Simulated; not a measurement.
All numbers below come from an electronic-structure code, DFT PBE, scalar-relativistic, plane waves, PAW. Settings: cutoff 420 eV, Γ-centred meshes spaced at most about 0.3 Å⁻¹, and about 0.25 Å⁻¹ or finer for metals (2π included), Gaussian smearing. No spin polarisation.

Each guess is relaxed in cell and atoms at zero pressure, on a coarse mesh first where it starts far from rest and then on a converged one. The steps can't lower the symmetry of the start, but it can rise. Energies are static (0 K, no zero-point motion).

Two unrelaxed guesses for SnO2:

A.

```xyz
6
Lattice="4.2840 0.0000 0.0000 0.0000 4.2840 0.0000 0.0000 0.0000 8.5680" Properties=species:S:1:pos:R:3 pbc="T T T"
Sn    0.0000    0.0000    0.0000
Sn    0.0000    0.0000    4.2840
O     2.1420    0.0000    0.0000
O     0.0000    2.1420    4.2840
O     0.0000    0.0000    2.1420
O     0.0000    0.0000    6.4260
```

B.

```xyz
3
Lattice="3.1774 0.0000 0.0000 0.0000 3.1774 0.0000 0.0000 0.0000 4.3705" Properties=species:S:1:pos:R:3 pbc="T T T"
Sn    0.0000    0.0000    1.5899
O     1.5887    1.5887    1.4889
O     1.5887    1.5887    0.2716
```

Question: Do they relax into the same structure? If not, which is lower?

Answer: No. A ends lower, by 0.41 eV/atom. A: P4_2/mmc at 26.2 Å³/atom → P4_2/mmc at 20.4 Å³/atom; B: P4mm at 14.7 Å³/atom → P4/mmm at 20.7 Å³/atom. Counting O atoms around Sn (those within 1.25 times the shortest such distance or 1.15 times the sum of covalent radii; the shortest distance is added where it is long for a bond), the end of A has Sn 4 and the end of B has Sn 8 from 2.6 Å. The end of B holds O–O pairs (shortest 1.52 Å, as in peroxide); in the end of A the shortest O–O distance is 2.78 Å. End of A. Conventional cell: a = 3.952 Å, c = 7.833 Å. Sn has 4 O at 1.96–1.98 Å; O on a site of symmetry mmm is surrounded by 2 Sn at 1.98 Å; around O on a site of symmetry -4m2 lie 2 Sn at 1.96 Å. End of B. Conventional cell: a = 3.470 Å, c = 5.145 Å. Sn has 8 O at 2.57 Å; around O lie 1 O at 1.52 Å and 4 Sn at 2.57 Å.

Ends held by symmetry can be saddle points. Neither end is the lowest form computed: that has the rutile type, space group P4_2/mnm (No. 136), is reached from a measured cell (COD) and lies 0.90 eV/atom below the better end. Weakly bound directions are ill-defined at this level, which has no dispersion term (P4/mmm), and this can change margins and order among such cells. Some structure types and database cells were kept out of the candidates from the start, so a known form may be missing.
